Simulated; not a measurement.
A relaxation computed with an electronic-structure code, from input to last step.

```yaml
crystal:
  lattice:
    - [4.0399988606, 0.0, 0.0]
    - [-2.0199994303, 3.4987416446, 0.0]
    - [0.0, 0.0, 6.75]
  atoms:
    - { symbol: Fe, position: [0.0, 0.0, 0.0], spin: 3.82 }
    - { symbol: I, position: [0.3333333333, 0.6666666667, 0.25], spin: 0.18 }
    - { symbol: I, position: [0.6666666667, 0.3333333333, 0.75], spin: 0.18 }
basis:
  ecutwfc: 420
kpoints:
  mp_grid: { grid: [6, 6, 4] }
hamiltonian:
  xc: pbe
scf:
  occupations: { method: gaussian, width: 0.1 }
  lower_state_search: "off"
output:
  forces: true
  stress: true
  eigenvalues: true
  populations: true
magnetization:
  spin_polarized: true
relax:
  adjacent_minimum: "off"
  f_tol: 0.04
  max_steps: 70
  cell: { stress_tol: 0.4 }
```

```bash
dft run input.yaml --threads 1 --pin off --max-ram 2560MiB --backend cpu --events-out ev --progress --plain --runs-dir out
```

All numbers below come from an electronic-structure code, DFT PBE, scalar-relativistic, plane waves, PAW.

Of 6 frames 6 are shown, positions in Å and forces in eV/Å; the SCF threshold varies from step to step. Steps run on the plane waves of an earlier cell, with a Pulay correction in the pressure. The basis is chosen afresh for the last frame, the zero of the energies, and at times for earlier ones too; energy and pressure step there, also at an unchanged geometry.

```xyz
3
Lattice="4.0400 0.0000 0.0000 -2.0200 3.4987 0.0000 0.0000 0.0000 6.7500" Properties=species:S:1:pos:R:3:forces:R:3 pbc="T T T" step=1 free_energy_over_end_meV_per_atom=28.28 pressure_GPa=-1.17
Fe    0.0000    0.0000    0.0000    0.0000    0.0000    0.0000
I     0.0000    2.3325    1.6875    0.0000    0.0000   -0.5804
I     2.0200    1.1662    5.0625    0.0000    0.0000    0.5804
3
Lattice="4.0783 0.0000 0.0000 -2.0392 3.5319 0.0000 0.0000 0.0000 6.8613" Properties=species:S:1:pos:R:3:forces:R:3 pbc="T T T" step=2 free_energy_over_end_meV_per_atom=15.33 pressure_GPa=1.11
Fe    0.0000    0.0000    0.0000    0.0000    0.0000    0.0000
I     0.0000    2.3546    1.5173    0.0000    0.0000    0.4033
I     2.0392    1.1773    5.3440    0.0000    0.0000   -0.4033
3
Lattice="4.0548 0.0000 0.0000 -2.0274 3.5116 0.0000 0.0000 0.0000 6.9599" Properties=species:S:1:pos:R:3:forces:R:3 pbc="T T T" step=3 free_energy_over_end_meV_per_atom=4.16 pressure_GPa=-0.03
Fe    0.0000    0.0000    0.0000    0.0000    0.0000    0.0000
I     0.0000    2.3410    1.5942    0.0000    0.0000   -0.0163
I     2.0274    1.1705    5.3657    0.0000    0.0000    0.0163
3
Lattice="4.0400 0.0000 0.0000 -2.0200 3.4988 0.0000 0.0000 0.0000 7.0772" Properties=species:S:1:pos:R:3:forces:R:3 pbc="T T T" step=4 free_energy_over_end_meV_per_atom=2.32 pressure_GPa=-0.03
Fe    0.0000    0.0000    0.0000    0.0000    0.0000    0.0000
I     0.0000    2.3325    1.6052    0.0000    0.0000   -0.0347
I     2.0200    1.1663    5.4720    0.0000    0.0000    0.0347
3
Lattice="4.0201 0.0000 0.0000 -2.0101 3.4815 0.0000 0.0000 0.0000 7.3148" Properties=species:S:1:pos:R:3:forces:R:3 pbc="T T T" step=5 free_energy_over_end_meV_per_atom=0.68 pressure_GPa=0.09
Fe    0.0000    0.0000    0.0000    0.0000    0.0000    0.0000
I     0.0000    2.3210    1.6108    0.0000    0.0000   -0.0047
I     2.0101    1.1605    5.7040    0.0000    0.0000    0.0047
3
Lattice="4.0201 0.0000 0.0000 -2.0101 3.4815 0.0000 0.0000 0.0000 7.3148" Properties=species:S:1:pos:R:3:forces:R:3 pbc="T T T" step=6 free_energy_over_end_meV_per_atom=0.00 pressure_GPa=0.12
Fe    0.0000    0.0000    0.0000    0.0000    0.0000    0.0000
I     0.0000    2.3210    1.6108    0.0000    0.0000   -0.0051
I     2.0101    1.1605    5.7040    0.0000    0.0000    0.0051
```

It took 59 s on 1 thread of Intel(R) Xeon(R) Platinum 8488C (Sapphire Rapids), with other jobs on the host, peak memory 0.5 GiB.

The k mesh is coarse. Spin-orbit coupling is left out, which matters for the bands of heavy elements. The cell holds one magnetic atom, so it can only be ferromagnetic; an antiferromagnetic order may lie lower. The cell holds layers, and where no dispersion correction was added their binding is poorly described.